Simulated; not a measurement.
**GdRh under compression and expansion**

```cif
data_structure
_symmetry_space_group_name_H-M 'P 1'
_symmetry_Int_Tables_number 1
_cell_length_a 3.4350
_cell_length_b 3.4350
_cell_length_c 3.4350
_cell_angle_alpha 90.000
_cell_angle_beta 90.000
_cell_angle_gamma 90.000
_cell_volume 40.53
loop_
_atom_site_label
_atom_site_type_symbol
_atom_site_fract_x
_atom_site_fract_y
_atom_site_fract_z
_atom_site_occupancy
Gd1 Gd 0.00000 0.00000 0.00000 1
Rh1 Rh 0.50000 0.50000 0.50000 1
```

The runs use the primitive cell with vectors (3.435, 0.000, 0.000), (0.000, 3.435, 0.000), (0.000, 0.000, 3.435) Å, to which the k mesh refers.

The cell is COD entry 1523669, as deposited and not checked against the literature; nothing was relaxed.

Semilocal functionals without a Hubbard term describe localised f shells poorly; where the shell is localised, the real material differs.

The magnetic state is the one reached from the start moments; no search over orders was made, so it needn't be the ground state.

Spin–orbit coupling is left out, though it moves levels of the heavy atoms by tenths of an eV or more.

All numbers are computed: DFT, PBE, all-electron LAPW, scalar-relativistic; DFT, PBE, PAW with the program's default frozen-core files, scalar-relativistic.

For LAPW: a Γ-centred 10×10×10 k mesh, Fermi–Dirac smearing of 0.05 eV, basis error target 1 meV/atom, spin-polarised from start moments Gd1 7 μB. PAW takes a cutoff of 420 eV at this cell. The runs share mesh, smearing and spin set-up. Plane-wave (PAW) pressures include the program's estimate of the Pulay term.

The cell above is scaled evenly, with fractional coordinates and shape held.

Problem. Estimate the equilibrium volume and bulk modulus that LAPW (all electrons) gives for this fixed shape.

Solution. V0 = 20.77 Å³/atom, B0 = 103 GPa, B0′ = 4.3, from a third-order Birch–Murnaghan fit to these pressures:
```json
{"V/V(cell)": "0.9405", "V (Å³/atom)": "19.059", "P, LAPW (GPa)": "10.64", "P, PAW (GPa)": "10.64", "moment, LAPW (μB)": "7.00"}
{"V/V(cell)": "0.9800", "V (Å³/atom)": "19.860", "P, LAPW (GPa)": "5.06", "P, PAW (GPa)": "5.07", "moment, LAPW (μB)": "7.00"}
{"V/V(cell)": "1.0000", "V (Å³/atom)": "20.265", "P, LAPW (GPa)": "2.66", "P, PAW (GPa)": "2.66", "moment, LAPW (μB)": "7.00"}
{"V/V(cell)": "1.0200", "V (Å³/atom)": "20.670", "P, LAPW (GPa)": "0.49", "P, PAW (GPa)": "0.49", "moment, LAPW (μB)": "7.00"}
{"V/V(cell)": "1.0600", "V (Å³/atom)": "21.481", "P, LAPW (GPa)": "-3.22", "P, PAW (GPa)": "-3.22", "moment, LAPW (μB)": "7.00"}
```

PAW's V0 lies 0.00 % from the all-electron value and its B0 0.0 %. Symmetry fixes shape and coordinates here, so this is the relaxed modulus.

Cost: 10 timed runs behind this (inputs of 2 atoms) needed 15 s to 1.9 min of wall time each (median 49 s), on one thread of Arm Neoverse V1. Launch command: `dft run input.yaml --threads 1 --pin off --max-ram 3072MiB --backend cpu --events-out ev --progress --plain --runs-dir out`. The hosts were shared with other jobs. The program was a development build.
